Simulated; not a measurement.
# RbCl: the cost of one run

Method: DFT PBE, scalar-relativistic.

### Step 1. Starting point

The structure is cubic, space group Fm-3m (No. 225). Conventional cell: a = 6.548 Å, b = 6.548 Å, c = 6.548 Å, α = 90.00°, β = 90.00°, γ = 90.00°. Rb (site symmetry m-3m) is surrounded by 6 Cl at 3.27 Å. Cl (site symmetry m-3m) is surrounded by 6 Rb at 3.27 Å.

Coordinates:

```cif
data_structure
_symmetry_space_group_name_H-M 'Fm-3m'
_symmetry_Int_Tables_number 225
_cell_length_a 6.5480
_cell_length_b 6.5480
_cell_length_c 6.5480
_cell_angle_alpha 90.000
_cell_angle_beta 90.000
_cell_angle_gamma 90.000
_cell_volume 280.75
loop_
_atom_site_label
_atom_site_type_symbol
_atom_site_symmetry_multiplicity
_atom_site_Wyckoff_symbol
_atom_site_fract_x
_atom_site_fract_y
_atom_site_fract_z
_atom_site_occupancy
Rb1 Rb 4 a 0.00000 0.00000 0.00000 1
Cl1 Cl 4 b 0.50000 0.00000 0.00000 1
```

The file gives the conventional cell by its symmetry; the runs use the cell typed in the input.

Atoms are numbered in the order of the input: Rb1, Cl2.

### Step 2. The deformed structure

Space group Fm-3m before, I4/mmm after.

### Step 3. LAPW, all electrons

input.yaml reads:

```yaml
crystal:
  lattice:
    - [0.0, 3.2259680568, 3.37222]
    - [3.2259680568, 0.0, 3.37222]
    - [3.2259680568, 3.2259680568, 0.0]
  atoms:
    - { symbol: Rb, position: [0.0, 0.0, 0.0] }
    - { symbol: Cl, position: [0.5, 0.5, 0.5] }
kpoints:
  mp_grid: { grid: [7, 7, 7] }
scf:
  occupations: { method: fermi_dirac, width: 0.02 }
hamiltonian:
  xc: pbe
  pseudopotentials: { kind: all_electron, lapw: { basis_error: 0.001 } }
output:
  forces: true
  stress: true
  eigenvalues: true
```

Run with:

```bash
dft run input.yaml --threads 1 --pin off --max-ram 2048MiB --backend cpu --events-out ev --progress --plain --runs-dir out
```

**Question.** How long does this run take on 1 thread of Arm Neoverse V1, shared host, and how much memory does it need?

About 6.6 s, with a peak of 0.26 GiB.
